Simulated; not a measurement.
Sr2H3I (P-3m1) from a database structure at its r2SCAN geometry, run in a plane-wave code at 4 levels of theory. No magnetic order and no zero-point or thermal motion.

The LDA input:
```yaml
crystal:
  lattice:
    - [4.2363481677, 0.0, 0.0]
    - [-2.1181740838, 3.6687851325, 0.0]
    - [0.0, 0.0, 7.6738226004]
  atoms:
    - { symbol: Sr, position: [0.6666666667, 0.3333333333, 0.6785230886] }
    - { symbol: Sr, position: [0.3333333333, 0.6666666667, 0.3214769114] }
    - { symbol: H, position: [0.0, 0.0, 0.5] }
    - { symbol: H, position: [0.6666666667, 0.3333333333, 0.3568124511] }
    - { symbol: H, position: [0.3333333333, 0.6666666667, 0.6431875489] }
    - { symbol: I, position: [0.0, 0.0, 0.0] }
kpoints:
  mp_grid: { grid: [12, 12, 4] }
  band_path:
    path:
      - [0.0, 0.0, 0.0]
      - [0.5, 0.0, 0.0]
      - [0.3333333333, 0.3333333333, 0.0]
      - [0.0, 0.0, 0.5]
      - [0.5, 0.0, 0.5]
      - [0.3333333333, 0.3333333333, 0.5]
      - [0.171875, 0.174479, -0.5]
    npoints: 1
hamiltonian:
  xc: lda
scf:
  occupations: { method: fixed }
  n_extra_bands: 5
output:
  forces: true
  stress: true
  eigenvalues: true
```

Main results, then, where recorded, the levels near the gap in eV from the Fermi energy (columns number the bands from 0), one row a point of the path (Γ, M, K, A, L, H, H–A (0.48)):
```
Crystal: 6 atoms, lattice volume = 119.268 Å³
Symmetry: 12 space group operations
Space group: P-3m1 (ITA 164)
```
```
Basis set: ecut = 420 eV, 2335 PW (Γ)
k-points: 69 of 576
SCF converged after 6 iterations
Free energy (F): -14296.883072 eV
Fermi energy:    7.091212 eV
--- Forces (eV/Å), atoms counted from 1 ---
  atom   1  Sr      0.00000      0.00000      0.00874
  atom   2  Sr      0.00000      0.00000    -0.00874
  atom   3  H       0.00000      0.00000      0.00000
  atom   4  H       0.00000      0.00000      0.04933
  atom   5  H       0.00000      0.00000    -0.04933
  atom   6  I       0.00000      0.00000      0.00000
--- Stress (GPa, compression-positive) ---
       -3.020285       0.000000       0.000000
        0.000000      -3.020285       0.000000
        0.000000       0.000000      -3.232047
  P = ⅓ Tr σ = -3.0909 GPa (-30.909 kbar)
```
```tsv
band_16	band_17	band_18	band_19	band_20	band_21	band_22
-2.512	-2.478	-2.478	-0.116	2.587	2.666	2.666
-3.036	-3.009	-2.776	-2.751	2.304	3.039	3.185
-3.828	-2.805	-2.645	-2.645	1.871	1.871	3.086
-3.139	-2.494	-2.494	0.000	2.345	2.444	2.444
-3.215	-3.023	-2.900	-2.491	1.901	2.387	2.833
-3.906	-2.849	-2.849	-2.675	2.811	2.832	2.832
-3.286	-3.037	-2.805	-1.835	1.760	3.149	3.221
```

The LDA gap is indirect, 1.76 eV (A to H–A (0.48 of the way from H)), below the direct gap of 2.34 eV at A.

PBE+SOC. Against the first input these blocks differ (the band path and keys that only write files left aside):
```yaml
hamiltonian:
  xc: pbe
scf:
  occupations: { method: fixed }
  n_extra_bands: 10
magnetization:
  noncollinear: true
  spin_orbit: true
```

```
Basis set: ecut = 420 eV, 2335 PW (Γ)
k-points: 69 of 576
SCF converged after 12 iterations
Free energy (F): -14658.350709 eV
Fermi energy:    7.199045 eV
--- Forces (eV/Å), atoms counted from 1 ---
  atom   1  Sr      0.00000      0.00000    -0.01170
  atom   2  Sr      0.00000      0.00000      0.01170
  atom   3  H       0.00000      0.00000      0.00000
  atom   4  H       0.00000      0.00000      0.01004
  atom   5  H       0.00000      0.00000    -0.01004
  atom   6  I       0.00000      0.00000      0.00000
--- Stress (GPa, compression-positive) ---
        0.249662       0.000000       0.000000
        0.000000       0.249662       0.000000
        0.000000       0.000000       0.355136
  P = ⅓ Tr σ = 0.2848 GPa (2.848 kbar)
```
```tsv
band_32	band_33	band_34	band_35	band_36	band_37	band_38	band_39	band_40	band_41	band_42	band_43	band_44	band_45
-2.866	-2.866	-2.234	-2.234	-2.001	-2.001	-0.097	-0.097	2.900	2.900	2.968	2.968	2.980	2.980
-2.902	-2.902	-2.864	-2.864	-2.651	-2.651	-2.589	-2.589	2.626	2.626	3.364	3.364	3.497	3.497
-3.549	-3.549	-2.683	-2.683	-2.558	-2.558	-2.535	-2.535	2.217	2.217	2.218	2.218	3.418	3.418
-3.306	-3.306	-2.454	-2.454	-2.019	-2.019	0.000	0.000	2.725	2.725	2.743	2.743	2.772	2.772
-3.091	-3.091	-2.889	-2.889	-2.733	-2.733	-2.352	-2.352	2.235	2.235	2.700	2.700	3.148	3.148
-3.602	-3.602	-2.773	-2.773	-2.728	-2.728	-2.544	-2.544	3.099	3.099	3.148	3.148	3.172	3.172
-3.208	-3.208	-2.769	-2.769	-2.660	-2.660	-1.727	-1.727	2.113	2.113	3.433	3.433	3.533	3.533
```

With PBE+SOC the valence top lies at A and the conduction bottom at H–A (0.48 of the way from H), 2.11 eV higher; the smallest vertical gap, at A, is 2.73 eV. The mean pressure at these positions is +0.28 GPa, compression counted positive.

r2SCAN. Against the first input these blocks differ (the band path and keys that only write files left aside):
```yaml
hamiltonian:
  xc: r2scan
```

```
Basis set: ecut = 500 eV, 3021 PW (Γ)
k-points: 69 of 576
SCF converged after 7 iterations
Free energy (F): -14692.183132 eV
Fermi energy:    6.987507 eV
--- Forces (eV/Å), atoms counted from 1 ---
  atom   1  Sr      0.00000      0.00000    -0.00072
  atom   2  Sr      0.00000      0.00000      0.00072
  atom   3  H       0.00000      0.00000      0.00000
  atom   4  H       0.00000      0.00000    -0.00034
  atom   5  H       0.00000      0.00000      0.00034
  atom   6  I       0.00000      0.00000      0.00000
--- Stress (GPa, compression-positive) ---
        0.001294       0.000000       0.000000
        0.000000       0.001294       0.000000
        0.000000       0.000000      -0.016430
  P = ⅓ Tr σ = -0.0046 GPa (-0.046 kbar)
```
```tsv
band_16	band_17	band_18	band_19	band_20	band_21	band_22
-2.487	-2.425	-2.425	-0.081	3.434	3.476	3.476
-2.986	-2.962	-2.708	-2.664	3.130	3.913	4.016
-3.780	-2.711	-2.617	-2.617	2.724	2.724	4.007
-3.113	-2.438	-2.438	0.000	3.235	3.235	3.356
-3.119	-2.976	-2.864	-2.401	2.725	3.214	3.665
-3.856	-2.801	-2.801	-2.583	3.641	3.641	3.671
-3.225	-2.987	-2.768	-1.719	2.646	3.945	4.038
```

The r2SCAN gap is indirect, 2.65 eV (A to H–A (0.48 of the way from H)), below the direct gap of 3.24 eV at A. The mean stress is close to zero (0.00 GPa).

Task: Another run on the same cell gave
```
Basis set: ecut = 420 eV, 2335 PW (Γ)
k-points: 14 of 72
hybrid outer 1: dexx = +1.242e-2 eV, tail = 1.62e-5 eV
hybrid outer 2: dexx = +1.091e-6 eV, tail = 9.12e-9 eV, Δε = 3.11e-3 eV, ΔF = 3.30e-4 eV/Å
hybrid SCF converged: 2 outer / 12 inner (+2 warm-up)
Free energy (F): -14663.185232 eV
Fermi energy:    6.362252 eV
--- Forces (eV/Å), atoms counted from 1 ---
  atom   1  Sr      0.00000      0.00000    -0.01165
  atom   2  Sr      0.00000      0.00000      0.01165
  atom   3  H       0.00000      0.00000      0.00000
  atom   4  H       0.00000      0.00000    -0.00276
  atom   5  H       0.00000      0.00000      0.00276
  atom   6  I       0.00000      0.00000      0.00000
--- Stress (GPa, compression-positive) ---
       -0.117438       0.000000       0.000000
        0.000000      -0.117438       0.000000
        0.000000       0.000000      -0.033719
  P = ⅓ Tr σ = -0.0895 GPa (-0.895 kbar)
```
```tsv
band_16	band_17	band_18	band_19	band_20	band_21	band_22
-2.662	-2.533	-2.533	-0.092	4.463	4.671	4.671
-3.314	-3.139	-3.019	-2.948	4.207	4.897	5.212
-3.966	-3.018	-2.910	-2.910	3.774	3.774	5.162
-3.321	-2.545	-2.545	0.000	4.249	4.366	4.366
-3.503	-3.173	-3.128	-2.633	3.749	4.243	4.868
-4.083	-3.135	-3.135	-2.841	4.728	4.791	4.791
-3.443	-3.156	-3.052	-1.907	3.676	5.094	5.206
```
Which level of theory gave it?

Result: It is PBE0, judged by the exchange loop and the size of the gap (a near hybrid could fit too), on 6×6×2; the blocks that differ from the first input, but for the band path:
```yaml
kpoints:
  mp_grid: { grid: [6, 6, 2] }
hamiltonian:
  xc: pbe0
```
The PBE0 gap is indirect, 3.68 eV (A to H–A (0.48 of the way from H)), below the direct gap of 4.25 eV at A. The mean stress, -0.1 GPa, is small, and the program warns that its thresholds are loose for a hybrid's stress.

Small level splittings and stresses of the hybrids carry the error of their coarser meshes.

Totals of different functionals, or with and without spin-orbit coupling, can't be compared.

Only the levels marked +SOC include spin-orbit coupling.

Timing: 7 timed runs behind this (inputs of 6 atoms) took 3.3 to 41 s of wall time each (median 8.5 s), on 4 threads of Arm Neoverse V2. For example: LDA single point, 3.3 s; PBE relaxation, 4.6 s; PBE band structure, 4.9 s; r2SCAN single point, 8.5 s; r2SCAN relaxation, 14 s; PBE0 single point, 41 s. Launch command: `dft run input.yaml --threads 4 --pin off --max-ram 5529MiB --backend cpu --events-out ev --progress --plain --runs-dir out`. This isn't a like-for-like benchmark. The hosts were shared, so the times are rough. The program was a development build.
